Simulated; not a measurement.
## Find the missing element

Cell vectors (Å):

```
2.9387 0.0000 0.0000
0.0000 2.9387 0.0000
0.0000 0.0000 2.9387
```

```csv
atom,a,b,c
X,0.0000,0.0000,0.0000
Pd,0.5000,0.5000,0.5000
```

Theory: PBEsol, PAW on the program's default frozen-core files (fitted under PBE), scalar-relativistic. k mesh 16×16×16, strains of ±0.005, Fermi-Dirac smearing of 0.080 eV.

Elastic constants of a crystal by Kohn-Sham DFT: slopes of the stress over finite engineering strains of the given cell, Voigt indices, Cartesian axes as in the cell vectors.

```csv
index,elastic (GPa)
11,110.9
12,73.1
44,50
```

All X atoms are one element. Which one was computed?

Li; the crystal is LiPd (Pm-3m).

Known limits: frozen-core PAW files fitted under PBE, their cores solved anew for the functional of the run; responses of metals move with mesh and smearing.

Time and hardware: the PBEsol elastic-constant run behind this (2 atoms in its input) took 46 s of wall time on one thread of Arm Neoverse V1, with a peak memory of 0.5 GiB. The host was shared, and the program was a development build.
